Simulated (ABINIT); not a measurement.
# TaF3 (Pm-3m) in ABINIT: settings compared, part 2 of 3

ABINIT 10.8.3 (patched build). The steps go on from the part before.

## 3. Single point, PBEsol (cell relaxed)

run.abi reads:

```
# Pseudopotentials
pp_dirpath "./"
pseudos "Ta.upf, F.upf"

# Structure
acell 3*1.0
rprim
     7.6837964414     0.0000000000     0.0000000000
     0.0000000000     7.6837964414     0.0000000000
     0.0000000000     0.0000000000     7.6837964414
ntypat 2
znucl 73 9
natom 4
typat 1 2 2 2
xred
     0.0000000000     0.0000000000     0.0000000000
     0.0000000000     0.0000000000     0.5000000000
     0.0000000000     0.5000000000     0.0000000000
     0.5000000000     0.0000000000     0.0000000000
chkprim 0
chksymtnons 0
tolsym 1.0e-6

# Plane-wave basis
ecut 42.0

# k points
kptopt 1
ngkpt 5 5 5
nshiftk 1
shiftk 0.0 0.0 0.0

# Exchange and correlation
ixc -116133

# Bands and occupations
nband 21
occopt 3
tsmear 0.05 eV

# SCF cycle
nstep 100
tolvrs 1.0e-10

# Output
iomode 3
prtwf 0
prteig 0
prtebands 0
prtden 1
prtvha 1
prtvclmb 1
prtpot 1
prtelf 1
```

Potentials or basis: PseudoDojo NC SR PBEsol v0.4.1 standard.

Launch:

```sh
> abinit run.abi > log 2>&1
```

run.abo:

```text
.Version 10.8.3 of ABINIT
 Symmetries : space group Pm -3 m (#221); Bravais cP (primitive cubic)
================================================================================
 Values of the parameters that define the memory need of the present run
     intxc =       0    ionmov =       0      iscf =       7    lmnmax =       8
     lnmax =       8     mgfft =      48  mpssoang =       4    mqgrid =    3001
     natom =       4  nloc_mem =       1    nspden =       1   nspinor =       1
    nsppol =       1      nsym =      48    n1xccc =    2501    ntypat =       2
    occopt =       3   xclevel =       2
       mpw =        5930          nfft =      110592          nkpt =          10
================================================================================
================================================================================

--------------------------------------------------------------------------------
------------- Echo of variables that govern the present computation ------------
--------------------------------------------------------------------------------
 -outvars: echo values of preprocessed input variables --------
            acell      1.0000000000E+00  1.0000000000E+00  1.0000000000E+00 Bohr
              amu      1.80947900E+02  1.89984032E+01
          chkprim           0
      chksymtnons           0
             ecut      4.20000000E+01 Hartree
              ixc     -116133
         kptrlatt        5    0    0      0    5    0      0    0    5
          kptrlen      3.84189822E+01
            natom           4
            nband          21
            ngfft          48      48      48
             nkpt          10
            nstep         100
             nsym          48
           ntypat           2
           occopt           3
        prtebands           0
           prteig           0
           prtelf           1
           prtpot           1
         prtvclmb           1
           prtvha           1
            prtwf           0
            rprim      7.6837964414E+00  0.0000000000E+00  0.0000000000E+00
                       0.0000000000E+00  7.6837964414E+00  0.0000000000E+00
                       0.0000000000E+00  0.0000000000E+00  7.6837964414E+00
          spgroup         221
[... 170 lines left out ...]
    3     -0.00000000000000    -0.00000000000000    -0.00000000000000
    4     -0.00000000000000    -0.00000000000000    -0.00000000000000
 frms,max,avg= 0.0000000E+00 0.0000000E+00   0.000E+00  0.000E+00  0.000E+00 e/A
 length scales=  1.000000000000  1.000000000000  1.000000000000 bohr
              =  0.529177210544  0.529177210544  0.529177210544 angstroms
 Fermi (or HOMO) energy (hartree) =   0.21802   Average Vxc (hartree)=  -0.32129
 Eigenvalues (hartree) for nkpt=  10  k points:
 kpt#   1, nband= 21, wtk=  0.00800, kpt=  0.0000  0.0000  0.0000 (reduced coord)
  -2.36200   -1.13573   -1.13573   -1.13573   -0.80233   -0.79160   -0.79160   -0.12870
  -0.12870   -0.12870   -0.08878   -0.08878   -0.08878   -0.08643   -0.08643   -0.08643
   0.18314    0.18314    0.18314    0.21469    0.29177
      occupation numbers for kpt#   1
   2.00000    2.00000    2.00000    2.00000    2.00000    2.00000    2.00000    2.00000
   2.00000    2.00000    2.00000    2.00000    2.00000    2.00000    2.00000    2.00000
   2.00000    2.00000    2.00000    1.71949    0.00000
 prteigrs : prtvol=0 or 1, do not print more k-points.

--- !EnergyTerms
iteration_state     : {dtset: 1, }
comment             : Components of total free energy in Hartree
kinetic             :  6.57135104373073E+01
hartree             :  4.82846741849592E+01
xc                  : -3.09318136623449E+01
Ewald energy        : -7.28953702008121E+01
psp_core            :  2.72824283559657E+00
local_psp           : -1.48368602775156E+02
non_local_psp       : -3.38251925610064E+00
internal            : -1.38851878436550E+02
'-kT*entropy'       : -9.05834743069690E-04
total_energy        : -1.38852784271293E+02
total_energy_eV     : -3.77837674413604E+03
band_energy         : -1.80451665746376E+01
...

 Cartesian components of stress tensor (hartree/bohr^3)
  sigma(1 1)=  3.85375599E-07  sigma(3 2)=  0.00000000E+00
  sigma(2 2)=  3.85375599E-07  sigma(3 1)=  0.00000000E+00
  sigma(3 3)=  3.85375599E-07  sigma(2 1)=  0.00000000E+00

-Cartesian components of stress tensor (GPa)         [Pressure= -1.1338E-02 GPa]
- sigma(1 1)=  1.13381416E-02  sigma(3 2)=  0.00000000E+00
- sigma(2 2)=  1.13381416E-02  sigma(3 1)=  0.00000000E+00
- sigma(3 3)=  1.13381416E-02  sigma(2 1)=  0.00000000E+00

== END DATASET(S) ==============================================================
================================================================================

 -outvars: echo values of variables after computation  --------
            acell      1.0000000000E+00  1.0000000000E+00  1.0000000000E+00 Bohr
           etotal     -1.3885278427E+02
            fcart     -0.0000000000E+00 -0.0000000000E+00 -0.0000000000E+00
                      -0.0000000000E+00 -0.0000000000E+00 -0.0000000000E+00
                      -0.0000000000E+00 -0.0000000000E+00 -0.0000000000E+00
                      -0.0000000000E+00 -0.0000000000E+00 -0.0000000000E+00
            rprim      7.6837964414E+00  0.0000000000E+00  0.0000000000E+00
                       0.0000000000E+00  7.6837964414E+00  0.0000000000E+00
                       0.0000000000E+00  0.0000000000E+00  7.6837964414E+00
           strten      3.8537559936E-07  3.8537559935E-07  3.8537559936E-07
                       0.0000000000E+00  0.0000000000E+00  0.0000000000E+00
           xangst      0.0000000000E+00  0.0000000000E+00  0.0000000000E+00
                       0.0000000000E+00  0.0000000000E+00  2.0330449836E+00
                       0.0000000000E+00  2.0330449836E+00  0.0000000000E+00
                       2.0330449836E+00  0.0000000000E+00  0.0000000000E+00
             xred      0.0000000000E+00  0.0000000000E+00  0.0000000000E+00
                       0.0000000000E+00  0.0000000000E+00  5.0000000000E-01
                       0.0000000000E+00  5.0000000000E-01  0.0000000000E+00
                       5.0000000000E-01  0.0000000000E+00  0.0000000000E+00
 Calculation completed.
```

It took 58 s on 1 thread of Arm Neoverse V1, shared host; peak memory 0.1 GiB.

What came out:

```
Free energy                                           : -3778.3767 eV
Pressure                                              : 0.0 GPa
Band gap on the k mesh                                : none (metal or under the smearing width)
Valence electrons inside the program's atomic spheres : Ta 9.31; F 7.14
```

Levels at points of the mesh, in eV from the Fermi level:
```tsv
k point	band 15	band 16	band 17	band 18	band 19	band 20
(0.00, 0.00, 0.00)	-8.28	-8.28	-0.95	-0.95	-0.95	-0.09
```

(Part 2 of 3 ends here.)
